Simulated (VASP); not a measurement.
# CuRhO2 (R-3m) in VASP: single point with PBE+U

Aim: the single point of CuRhO2 with PBE+U.

Everything below comes from runs of VASP 6.6.1. Logs are shortened: lines on timing, memory, paths and dates and some standing lists are left out, and cuts for length are marked.

**1. The structure**

It takes space group R-3m (No. 166, trigonal). Conventional cell: a = 3.075 Å, b = 3.075 Å, c = 17.165 Å, α = 90.00°, β = 90.00°, γ = 120.00°. Rh (site symmetry -3m) has 6 O at 2.02 Å as nearest neighbours. Cu (site symmetry -3m) is surrounded by 2 O at 1.91 Å. O (site symmetry 3m) is surrounded by 1 Cu at 1.91 Å and 3 Rh at 2.02 Å.

**2. Single point, PBE+U, collinear spin, typed start**

Input file INCAR:

```
SYSTEM = CuRhO2
ALGO     = Normal         ! electronic algorithm
EDIFF    = 1E-7           ! SCF threshold, eV
ENCUT    = 520            ! plane-wave cutoff, eV
GGA      = PE             ! functional
ISIF     = 2              ! what is computed and relaxed
ISMEAR   = 0              ! smearing method
ISPIN    = 2              ! spin polarisation
LASPH    = .True.         ! aspherical terms in the spheres
LCHARG   = .False.        ! write CHGCAR
LDAU     = .True.         ! DFT+U
LDAUJ    = 0 0 0        
LDAUL    = -1 2 -1        ! shell
LDAUPRINT= 1            
LDAUTYPE = 2            
LDAUU    = 0 4 0          ! U, eV
LMAXMIX  = 4              ! l up to which the mixer works
LORBIT   = 11             ! projections on sites
LREAL    = .False.        ! projectors in reciprocal space
LWAVE    = .False.        ! write WAVECAR
MAGMOM   = 1 1 0 0        ! initial moments
NBANDS   = 31             ! bands
NELM     = 150            ! most SCF steps
PREC     = Accurate       ! precision mode
SIGMA    = 0.02           ! smearing width, eV
```

Input file KPOINTS:

```
k-points
0
Gamma
  8 8 8
  0 0 0
```

Input file POSCAR:

```
CuRhO2
1.0
    1.5375004100      0.8876762700      5.7216700000
   -1.5375004100      0.8876762700      5.7216700000
    0.0000000000     -1.7753525500      5.7216700000
Rh Cu O
1 1 2
Direct
    0.5000000000      0.5000000000      0.5000000000
    0.0000000000      0.0000000000      0.0000000000
    0.1110000000      0.1110000000      0.1110000000
    0.8890000000      0.8890000000      0.8890000000
```

Potentials or basis: VASP PAW PBE potentials, release 64 (Rh_pv, Cu, O).

The run is started by

```sh
$ cat potpaw_PBE.64/Rh_pv/POTCAR potpaw_PBE.64/Cu/POTCAR potpaw_PBE.64/O/POTCAR > POTCAR
$ mpirun -np 1 vasp_std > vasp.out
```

OUTCAR:

```text
SYSTEM = CuRhO2
   EDIFF = 1E-7
   ENCUT = 520
   GGA = PE
   ISIF = 2
   ISMEAR = 0
   ISPIN = 2
   LASPH = .True.
   LORBIT = 11
   LREAL = .False.
   NELM = 150
   PREC = Accurate

 ion  position               nearest neighbor table
   1  0.500  0.500  0.500-   3 2.02   4 2.02   3 2.02   3 2.02   4 2.02   4 2.02
   2  0.000  0.000  0.000-   3 1.91   4 1.91
   3  0.111  0.111  0.111-   2 1.91   1 2.02   1 2.02   1 2.02
   4  0.889  0.889  0.889-   2 1.91   1 2.02   1 2.02   1 2.02

  LATTYP: Found a trigonal (rhomboedric) cell.
 ALAT       =     5.9907749298
 COS(alpha) =     0.8682670349

  Lattice vectors:

 A1 = (   1.5375004100,   0.8876762700,   5.7216700000)
 A2 = (  -1.5375004100,   0.8876762700,   5.7216700000)
 A3 = (   0.0000000000,  -1.7753525500,   5.7216700000)

Analysis of symmetry for initial positions (statically):
=====================================================================
 Subroutine PRICEL returns:
 Original cell was already a primitive cell.

 Routine SETGRP: Setting up the symmetry group for a
 trigonal (rhombohedral) supercell.

 Subroutine GETGRP returns: Found 12 space group operations
 (whereof 12 operations were pure point group operations)
 out of a pool of 12 trial point group operations.

The static configuration has the point symmetry D_3d.

Analysis of symmetry for dynamics (positions and initial velocities):
=====================================================================
 Subroutine PRICEL returns:
 Original cell was already a primitive cell.

 Routine SETGRP: Setting up the symmetry group for a
 trigonal (rhombohedral) supercell.

 Subroutine GETGRP returns: Found 12 space group operations
 (whereof 12 operations were pure point group operations)
 out of a pool of 12 trial point group operations.

The dynamic configuration has the point symmetry D_3d.

Analysis of structural, dynamic, and magnetic symmetry:
=====================================================================
[... 184 lines left out ...]
  o =  0.9495  v =  0.0000  0.0000  0.0000  0.0000  0.0000  0.0000 -0.1239  0.0000  0.0000 -0.9923      0.0000  0.0000  0.0000  0.0000  0.0000  0.0000  0.0000  0.0000  0.0000  0.0000
  o =  0.9495  v =  0.9923 -0.0000  0.0000  0.1239 -0.0000  0.0000  0.0000  0.0000  0.0000  0.0000      0.0000  0.0000  0.0000  0.0000  0.0000  0.0000  0.0000  0.0000  0.0000  0.0000
  o =  0.9495  v = -0.0000 -0.1239  0.0000 -0.0000 -0.9923  0.0000  0.0000  0.0000  0.0000  0.0000      0.0000  0.0000  0.0000  0.0000  0.0000  0.0000  0.0000  0.0000  0.0000  0.0000
  o =  0.9599  v =  0.0000  0.0000  0.0000  0.0000  0.0000  0.0000 -0.9923 -0.0000 -0.0000  0.1239      0.0000  0.0000  0.0000  0.0000  0.0000  0.0000  0.0000  0.0000  0.0000  0.0000
  o =  0.9599  v =  0.0000  0.0000  0.0000  0.0000  0.0000 -0.1239 -0.0000 -0.0000  0.9923  0.0000      0.0000  0.0000  0.0000  0.0000  0.0000  0.0000  0.0000  0.0000  0.0000  0.0000
  o =  0.9599  v =  0.0000  0.9923  0.0000 -0.0000 -0.1239  0.0000  0.0000  0.0000  0.0000  0.0000      0.0000  0.0000  0.0000  0.0000  0.0000  0.0000  0.0000  0.0000  0.0000  0.0000
  o =  0.9599  v = -0.1239  0.0000  0.0000  0.9923 -0.0000  0.0000  0.0000  0.0000  0.0000  0.0000      0.0000  0.0000  0.0000  0.0000  0.0000  0.0000  0.0000  0.0000  0.0000  0.0000

 number of electron      37.9999997 magnetization      -0.0000361

 Free energy of the ion-electron system (eV)
  ---------------------------------------------------
  ext. energy  EPLUGINS =         0.00000000
  ---------------------------------------------------
  free energy    TOTEN  =       -22.07432051 eV

  energy without entropy =      -22.07432051  energy(sigma->0) =      -22.07432051

 E-fermi :   6.3299     XC(G=0): -11.6033

 val. band max:        6.1036723348   @ k =   0.5000   0.5000   0.5000
 cond. band min:       6.9861783066   @ k =   0.3750   0.3750   0.0000
 fundamental gap:      0.8825059719
 Fermi energy:         6.3299031866

 spin component 1

 k-point     1 :       0.0000    0.0000    0.0000
  band No.  band energies     occupation
      1     -40.5681      1.00000
      2     -40.5681      1.00000
      3     -40.3900      1.00000
      4     -14.2532      1.00000
      5     -12.6200      1.00000
      6      -2.1030      1.00000
[... 1625 lines left out ...]
     30      24.4530      0.00000
     31      24.6402      0.00000

 [... further k-points ...]

------------------------ aborting loop because EDIFF is reached ----------------------------------------

  FORCE on cell =-STRESS in cart. coord.  units (eV):
  Direction    XX          YY          ZZ          XY          YZ          ZX
  --------------------------------------------------------------------------------------
  -------------------------------------------------------------------------------------
  Total        2.9262303      2.9262303      0.4066780     -0.0000000     -0.0000000      0.0000000
  in kB      100.0633822    100.0633817     13.9064836     -0.0000000     -0.0000000      0.0000000
  external PRESSURE =      71.3444158 kB  Pullay stress =       0.0000000 kB

 VOLUME and BASIS-vectors are now :
 -----------------------------------------------------------------------------
  energy-cutoff  :      520.00
  volume of cell :       46.85
      direct lattice vectors                 reciprocal lattice vectors
     1.537500410  0.887676270  5.721670000     0.325203165  0.187756136  0.058258049
    -1.537500410  0.887676270  5.721670000    -0.325203165  0.187756136  0.058258049
     0.000000000 -1.775352550  5.721670000     0.000000000 -0.375512271  0.058258049

 POSITION                                       TOTAL-FORCE (eV/Angst)
 -----------------------------------------------------------------------------------
      0.00000     -0.00000      8.58250         0.000000      0.000000      0.000000
      0.00000      0.00000      0.00000         0.000000      0.000000      0.000000
      0.00000     -0.00000      1.90532         0.000000      0.000000     -1.449274
      0.00000     -0.00000     15.25969         0.000000     -0.000000      1.449274
 -----------------------------------------------------------------------------------
    total drift:                               -0.000000      0.000000     -0.000000

  FREE ENERGIE OF THE ION-ELECTRON SYSTEM (eV)
  ---------------------------------------------------
  free  energy   TOTEN  =       -22.0743205055 eV

  energy  without entropy=      -22.0743205055  energy(sigma->0) =      -22.07432051

 total charge

# of ion       s       p       d       tot
------------------------------------------
    1        0.352   6.334   7.079  13.765
    2        0.389   0.249   9.343   9.981
    3        1.553   3.444   0.000   4.997
    4        1.553   3.444   0.000   4.997
--------------------------------------------------
tot          3.847  13.471  16.422  33.740

 magnetization (x)

# of ion       s       p       d       tot
------------------------------------------
    1       -0.000   0.000  -0.000  -0.000
    2       -0.000  -0.000   0.000   0.000
    3        0.000   0.000   0.000   0.000
    4        0.000   0.000   0.000   0.000
--------------------------------------------------
tot         -0.000   0.000   0.000   0.000
```

OSZICAR:

```text
N       E                     dE             d eps       ncg     rms          rms(c)
DAV:   1     0.380378180543E+03    0.38038E+03   -0.20917E+04  8943   0.167E+03
DAV:   2     0.679948127527E+01   -0.37358E+03   -0.35063E+03  8436   0.429E+02
DAV:   3    -0.243222128705E+02   -0.31122E+02   -0.30163E+02  9444   0.122E+02
DAV:   4    -0.250281381774E+02   -0.70593E+00   -0.70457E+00  8977   0.190E+01
DAV:   5    -0.250472679692E+02   -0.19130E-01   -0.19128E-01 10712   0.321E+00    0.282E+01
DAV:   6    -0.227415243169E+02    0.23057E+01   -0.11067E+01 11450   0.541E+01    0.129E+01
DAV:   7    -0.221211426163E+02    0.62038E+00   -0.34059E+00 10962   0.375E+01    0.973E+00
DAV:   8    -0.220770812980E+02    0.44061E-01   -0.48613E-01 11533   0.114E+01    0.161E+00
DAV:   9    -0.220771101936E+02   -0.28896E-04   -0.85106E-02 11195   0.582E+00    0.570E-01
DAV:  10    -0.220740980681E+02    0.30121E-02   -0.15932E-02 11582   0.303E+00    0.182E-01
DAV:  11    -0.220743077678E+02   -0.20970E-03   -0.10687E-03 11459   0.295E-01    0.691E-02
DAV:  12    -0.220743092290E+02   -0.14611E-05   -0.11065E-04 11345   0.102E-01    0.336E-02
DAV:  13    -0.220743168824E+02   -0.76535E-05   -0.96832E-06 10600   0.321E-02    0.119E-02
DAV:  14    -0.220743205397E+02   -0.36573E-05   -0.52300E-06  9992   0.234E-02    0.584E-03
DAV:  15    -0.220743205055E+02    0.34277E-07   -0.35546E-07  9650   0.769E-03
   1 F= -.22074321E+02 E0= -.22074321E+02  d E =-.587236E-60  mag=    -0.0000
```

Wall time 8 min (1 thread of Intel Xeon Platinum 8375C at 2.90GHz (Ice Lake), shared host); peak memory 0.49 GiB.

Results:

```yaml
Free_energy: -22.0743 eV
Pressure: 7.1 GPa
Largest_force: 1.449 eV/Å
Band_gap_on_the_k_mesh: 0.88 eV, indirect (least direct gap 1.18 eV)
Net_moment: 0.00 μB per cell
Valence_electrons_inside_the_program's_atomic_spheres: Rh 13.77; Cu 9.98; O 5.00
```

Forces on the atoms (eV/Å):
```
Rh   0.000  0.000  0.000
Cu   0.000  0.000  0.000
O    0.000  0.000 -1.449
O    0.000  0.000  1.449
```

Stress tensor (GPa, compression positive):
```
10.01  0.00  0.00
 0.00 10.01  0.00
 0.00  0.00  1.39
```

Levels at points of the mesh, in eV from the valence-band top:
Spin up:
```csv
k point,band 16,band 17,band 18,band 19,band 20,band 21,band 22,band 23
"(0.00, 0.00, 0.00)",-2.72,-1.76,-1.76,-0.60,1.69,3.19,3.19,6.63
"(0.50, 0.00, 0.00)",-1.59,-1.11,-0.94,-0.64,2.11,2.83,3.10,5.32
"(0.50, 0.50, 0.00)",-1.90,-0.98,-0.93,-0.39,1.89,2.86,3.01,6.06
"(0.50, 0.50, 0.50)",-1.91,-1.80,-1.80,0.00,2.57,3.01,3.01,5.04
```
Spin down:
```csv
k point,band 15,band 16,band 17,band 18,band 19,band 20,band 21,band 22,band 23,band 24
"(0.00, 0.00, 0.00)",-2.72,-2.72,-1.76,-1.76,-0.60,1.69,3.19,3.19,6.63,8.32
"(0.50, 0.00, 0.00)",-2.27,-1.59,-1.11,-0.94,-0.64,2.11,2.83,3.10,5.32,10.62
"(0.50, 0.50, 0.00)",-2.40,-1.90,-0.98,-0.93,-0.39,1.89,2.86,3.01,6.06,9.21
"(0.50, 0.50, 0.50)",-1.91,-1.91,-1.80,-1.80,0.00,2.57,3.01,3.01,5.04,8.82
```

Eigenvalues of the final occupation matrices:
| site | spin | trace | eigenvalues |
| --- | --- | --- | --- |
| site 2 d | 1 | 4.68 | 0.86 0.95 0.95 0.96 0.96 |
| site 2 d | 2 | 4.68 | 0.86 0.95 0.95 0.96 0.96 |

Caveat: forces of over 1 eV/Å show positions far from the minimum, so gaps and moduli don't describe the material at rest. The state reached can hang on the start; a lower one may exist.
